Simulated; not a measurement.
Random displacements in In2O3

These are results of DFT r2SCAN, scalar-relativistic, plane waves, PAW, not measurements. Settings: plane waves to 500 eV, k-mesh 6×6×6 (Γ-centred), Gaussian smearing 0.05 eV. No spin polarisation. Energies are free energies at this smearing, counted from the undisturbed cell; pressure is positive in compression.

Reference structure (relaxed at this level; this form isn't the usual structure):

```
CELL_PARAMETERS angstrom
2.75394 1.58999 4.85342
-2.75394 1.58999 4.85342
0.00000 -3.17997 4.85342
ATOMIC_POSITIONS crystal
In 0.35707 0.35707 0.35707
In 0.14293 0.14293 0.14293
In 0.64293 0.64293 0.64293
In 0.85707 0.85707 0.85707
O 0.54657 0.95343 0.25000
O 0.25000 0.54657 0.95343
O 0.95343 0.25000 0.54657
O 0.45343 0.04657 0.75000
O 0.75000 0.45343 0.04657
O 0.04657 0.75000 0.45343
```

The atoms are displaced (Å, in the unstrained cell):

| atom | ux | uy | uz |
| --- | --- | --- | --- |
| In1 | -0.202 | 0.108 | -0.012 |
| In2 | 0.307 | -0.036 | 0.033 |
| In3 | -0.134 | 0.018 | 0.186 |
| In4 | -0.157 | -0.227 | -0.083 |
| O5 | 0.077 | -0.078 | -0.260 |
| O6 | -0.250 | 0.062 | -0.092 |
| O7 | -0.088 | 0.139 | 0.067 |
| O8 | 0.159 | -0.280 | 0.077 |
| O9 | 0.139 | 0.034 | 0.079 |
| O10 | 0.148 | 0.260 | 0.004 |

The cell is not strained.

What are the energy change, the stress and the forces?

ΔE = 648.3 meV/atom; stress (xx, yy, zz, yz, xz, xy; compression positive) (28.35, 21.85, 26.74, -4.85, -7.43, 8.89) GPa; gap on the mesh 1.18 eV.
```tsv
atom	Fx (eV/Å)	Fy	Fz
In1	5.37	0.15	-2.98
In2	-11.49	-0.50	1.86
In3	2.16	-0.03	-3.71
In4	6.89	6.65	2.69
O5	-0.14	-4.64	7.20
O6	2.42	0.79	1.37
O7	0.09	-1.17	-0.04
O8	-1.20	5.65	-4.16
O9	-0.01	-1.34	-2.02
O10	-4.07	-5.57	-0.22
```

Cost: 1 run of about 1.6 core-minutes, on Intel Xeon Platinum 8488C (Sapphire Rapids) (shared hosts).